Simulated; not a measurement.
# Two inputs for LiVOF4

Cell: a computed structure from the Materials Project (it need not be an observed phase), atoms as given.

Space group P-1 (No. 2); a = 5.4019, b = 5.6969, c = 7.0344 Å, α = 104.48°, β = 96.26°, γ = 112.17°.

```
site  Wyckoff  site symmetry       x       y       z
  Li       2i              1  0.6676  0.3108  0.7473
  V3       1a             -1  0.0000  0.0000  0.0000
  V4       1b             -1  0.0000  0.0000  0.5000
   O       2i              1  0.9166  0.0181  0.2467
  F7       2i              1  0.7661  0.1512  0.9408
  F8       2i              1  0.0367  0.6903  0.3882
  F9       2i              1  0.7165  0.6632  0.8913
 F10       2i              1  0.3690  0.1897  0.5169
```

One atom of each set is listed.

Reference run. All values are calculated (DFT, PBE, plane waves and PAW, scalar-relativistic, 420 eV cutoff, Γ-centred 5×5×4 k-points, Fermi–Dirac smearing 0.02 eV), not measured.

(1) The input is changed as follows: `kpoints.mp_grid.grid`: [5, 5, 4] → [4, 4, 3]. What happens to V_zz (10²¹ V/m²) and η?

Answers

(1) 

| site | V_zz reference | η reference | V_zz changed | η changed |
| --- | --- | --- | --- | --- |
| Li | 0.089 | 0.76 | 0.089 | 0.76 |
| V3 | -6.59 | 0.18 | -6.61 | 0.18 |
| V4 | -6.36 | 0.26 | -6.38 | 0.26 |
| O | 1.48 | 0.41 | 1.43 | 0.42 |
| F7 | 8.26 | 0.24 | 8.26 | 0.24 |
| F8 | 7.48 | 0.49 | 7.48 | 0.49 |
| F9 | 8.25 | 0.32 | 8.25 | 0.32 |
| F10 | 7.59 | 0.17 | 7.60 | 0.17 |

The largest change of V_zz is on O, from 1.48 to 1.43. In per cent, |V_zz| changes by 0 on V, -3 on O, 0 on F (all sites that start above 0.5). SCF iterations: 10 and 10. In the changed run the k-mesh is coarser than the standard one, yet the gradients stay close to the reference.

On the reference run: The largest force is 0.3 eV/Å, so the atoms aren't at the calculated equilibrium and relaxing them would move these values. With these PAW files V_zz is typically within 2 to 3 % of all-electron values, but misses above 10 % occur on Li.

Of two timed runs behind this (inputs of 14 atoms), the shorter took 27 s of wall time and the longer 48 s, on one thread of Arm Neoverse V2. Launch command: `dft run input.yaml --threads 1 --pin off --max-ram 2560MiB --backend cpu --events-out ev --progress --plain --runs-dir out`. The hosts were shared, and the program was a development build.
